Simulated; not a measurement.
Runs of the program on Sr3SnO. Symmetry: Pm-3m, No. 221, cubic system. The conventional cell has a = 5.120 Å, b = 5.120 Å, c = 5.120 Å, α = 90.00°, β = 90.00°, γ = 90.00°. Sn (site symmetry m-3m) has 12 Sr at 3.62 Å as nearest neighbours. Around Sr (site symmetry 4/mmm) lie 2 O at 2.56 Å. O (site symmetry m-3m) has 6 Sr at 2.56 Å as nearest neighbours.

```tsv
task	level	cell	cutoff (eV)	points for each segment of the path	gap on the mesh (eV)	pressure (GPa)	relaxed volume (Å³/atom)
band structure	r2SCAN	as given	500	14	none	0.8	-
relaxation of cell and atoms	BLYP+D4	relaxed	420	-	none	0.0	(a)
relaxation of cell and atoms	revPBE	relaxed	420	-	none	0.0	(b)
band structure	BLYP	as given	420	14	none	3.2	-
relaxation of cell and atoms	BLYP	relaxed	420	-	-	0.0	28.69
```

Alike in all rows: potentials or basis built-in PAW; no spin polarisation; k mesh 5 × 5 × 5; smearing fermi-dirac 0.05 eV.

Question: Fill in the values left out.

Answer: (a) 27.43; (b) 28.51.

Caveats: the PAW data sets come from PBE, with cores solved anew for the run's functional, which leaves a small shift of forces and pressure; the plane-wave basis is chosen anew once the cell has moved, so the energies of steps on either side of that aren't comparable (some runs); spin-orbit coupling is left out, which moves the levels of the heavy elements (some runs); pairwise dispersion overbinds metals, which lowers pressure and volume (some runs).

A k mesh can miss the band edges, and the runs leave out spin-orbit coupling on Sn, Sr.

A gap of «none» marks a metal or a gap under the smearing width.

Runs at the PBE level aren't shown here.

Wall time of the runs with 5 atoms in the input: BLYP band structure, 13 s; BLYP+D4 cell relaxation, 16 s; BLYP cell relaxation, 20 s; revPBE cell relaxation, 24 s; r2SCAN band structure, 25 s. They ran on 2 threads of Intel Xeon at 2.5 GHz (Skylake/Cascade Lake). The times give a sense of scale, and aren't a controlled comparison. The hosts were shared with other jobs. The program was a development build.
